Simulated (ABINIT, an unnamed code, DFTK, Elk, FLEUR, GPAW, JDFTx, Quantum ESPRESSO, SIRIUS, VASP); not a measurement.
One calculation of WS2, 11 ways

```xyz
6
Lattice="3.1800 0.0000 0.0000 -1.5900 2.7540 0.0000 0.0000 0.0000 12.5000" Properties=species:S:1:pos:R:3 pbc="T T T"
W     1.5900    0.9180    9.3750
W     0.0000    1.8360    3.1250
S     1.5900    0.9180    4.6875
S     0.0000    1.8360   10.9375
S     1.5900    0.9180    1.5625
S     0.0000    1.8360    7.8125
```

Alike in all runs: task single point; functional PBEsol; k mesh 10 × 10 × 3; occupations fermi-dirac, width 0.05 eV; no spin polarisation; no spin-orbit coupling. Pressure is positive in compression and, in plane waves, holds the error of the finite cutoff.

| program and potentials | plane-wave cutoff (eV) | notes | pressure (GPa) | largest force (eV/Å) |
| --- | --- | --- | --- | --- |
| FLEUR, all-electron, FLAPW | - | - | - | 0.138 |
| Elk, all-electron APW+lo, large basis | - | - | - | 0.133 |
| SIRIUS, all-electron FP-LAPW, apw+lo standard | - | - | - | 0.148 |
| JDFTx, PseudoDojo-SR-PBEsol-0.4.1-standard with smoothed tails | 1007 | - | -2.72 | 0.151 |
| unnamed code, all-electron LAPW, scalar-relativistic | - | - | -2.66 | 0.152 |
| SIRIUS, PseudoDojo 0.4.1 PBEsol standard (scalar relativistic) | 1030 | - | -2.72 | 0.152 |
| ABINIT, PseudoDojo NC SR PBEsol v0.4.1 standard | 1007 | - | -2.72 | 0.151 |
| DFTK, PseudoDojo SR PBEsol 0.4.1 standard (PBEsol) | 1007 | - | -2.72 | 0.151 |
| VASP, PBE PAW files S, W_sv, 520 eV | 520 | potentials made for PBE | -2.60 | 0.133 |
| GPAW, PAW data sets generated for this functional | 600 | - | ? | ? |
| Quantum ESPRESSO, GBRV 1.5 PBEsol | 762 | - | -2.52 | 0.124 |

Estimate from the other rows what the run with GPAW, PAW data sets generated for this functional gave.

Pressure -2.78 GPa; largest force 0.148 eV/Å. The other rows, which needn't bracket it: pressure -2.72 to -2.52; largest force 0.124 to 0.152.

Run times (inputs of 6 atoms): PBEsol single point in the unnamed code, 23 s on 4 threads. The hosts were shared, and the unnamed code was a development build. The version of Quantum ESPRESSO was 7.5.
